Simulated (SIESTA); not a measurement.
**K2S under changes of volume**

One of the cells (33.959 Å³/atom); the others are scaled copies at fixed shape and fractional positions:

```xyz
3
Lattice="0.0000 3.7069 3.7069 3.7069 0.0000 3.7069 3.7069 3.7069 0.0000" Properties=species:S:1:pos:R:3 pbc="T T T"
K     1.8535    1.8535    1.8535
K     5.5604    5.5604    5.5604
S     0.0000    0.0000    0.0000
```

The cell is a database's computed one.

```yaml
Program: SIESTA 5.4.2
Functional: PBEsol
Potentials_or_basis: PseudoDojo 0.4 standard (PBEsol files)
Basis: DZP (energy shift 0.003 Ry; two zetas on semicore shells; d shell added on K)
Grid_cutoff: 800 Ry
Energy_shift: 0.003 Ry
k_mesh: 6 × 6 × 6
Occupations: fermi-dirac, width 0.05 eV
Spin: no spin polarisation
```

```tsv
volume (Å³/atom)	energy over the lowest point (meV/atom)	pressure (GPa)	gap on the mesh (eV)
31.921	1.91	0.7	2.49
32.601	0.00	0.2	2.44
33.280	0.07	-0.2	2.39
33.959	1.86	-0.6	2.34
34.638	5.22	-1.0	2.29
35.317	10.04	-1.3	2.24
35.997	?	?	?
```

**Question.** What does the run at 35.997 Å³/atom give?

**Answer.** Energy over the lowest point 16.12 meV/atom; pressure -1.6 GPa; gap on the mesh 2.20 eV.

Worked out: A Birch-Murnaghan fit of order 3 (a polynomial in V^(-2/3)) to the other rows has its minimum at 32.92 Å³/atom with B0 = V·E''(V) = 21 GPa and B' = 3.9. It gives 16.14 meV/atom at 35.997 Å³/atom, against the run's 16.12, and -dE/dV = -1.6 GPa, against -1.6. A straight line through the other rows of the gap, of slope -2.47 eV per unit of ln V, extrapolates to 2.19 eV, against the run's 2.20.

Energies are extrapolated to zero smearing.

Caveats: the basis of atomic orbitals isn't converged, which shifts pressures, moduli and gaps.

A mesh can miss the band edges.

Cost: 7 timed runs behind this (PBEsol single point; inputs of 3 atoms) needed 51 to 69 s of wall time each (median 60 s), on one thread of Arm Neoverse V1. Launch command of the longest: `siesta < K2S.fdf > K2S.out 2>&1`. The hosts were shared, so the times are rough.
